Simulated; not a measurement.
Crystal: BN.

```xyz
4
Lattice="2.4982 0.0000 0.0000 -1.2491 2.1635 0.0000 0.0000 0.0000 6.6357" Properties=species:S:1:pos:R:3 pbc="T T T"
N     1.2491    0.7212    1.6589
N     0.0000    1.4424    4.9768
B     1.2491    0.7212    4.9768
B     0.0000    1.4424    1.6589
```

Base run:

```yaml
Program: an electronic-structure code
Functional: PBEsol
Potentials_or_basis: all-electron LAPW, scalar-relativistic
Cutoff: 480 eV (chosen from the basis error)
Basis_error_allowed: 0.002 eV/atom
k_mesh: 12 × 12 × 4
Occupations: fermi-dirac, width 0.05 eV
Spin: no spin polarisation
```

Its results: band gap on the k mesh 4.18 eV, indirect (least direct gap 4.60 eV); pressure 2.1 GPa.

The run is repeated on the same cell with these changes: functional from PBEsol to r2SCAN. What comes out?

Band gap on the k mesh 4.84 eV, indirect (least direct gap 5.28 eV); pressure 1.1 GPa.

r2SCAN gives the wider gap, since meta-GGAs in the generalised Kohn-Sham scheme recover part of the derivative discontinuity.

Caveats: this functional lacks dispersion, which binds the layers, so the pressure and a relaxed spacing across them are unreliable (some runs).

Wall-clock times with 4 atoms in the input: PBEsol band structure, 13 s; r2SCAN band structure, 14 s. They ran on 2 threads of Arm Neoverse V1. The times give a sense of scale, and aren't a controlled comparison. The hosts were shared, so the times are rough. The program was a development build.
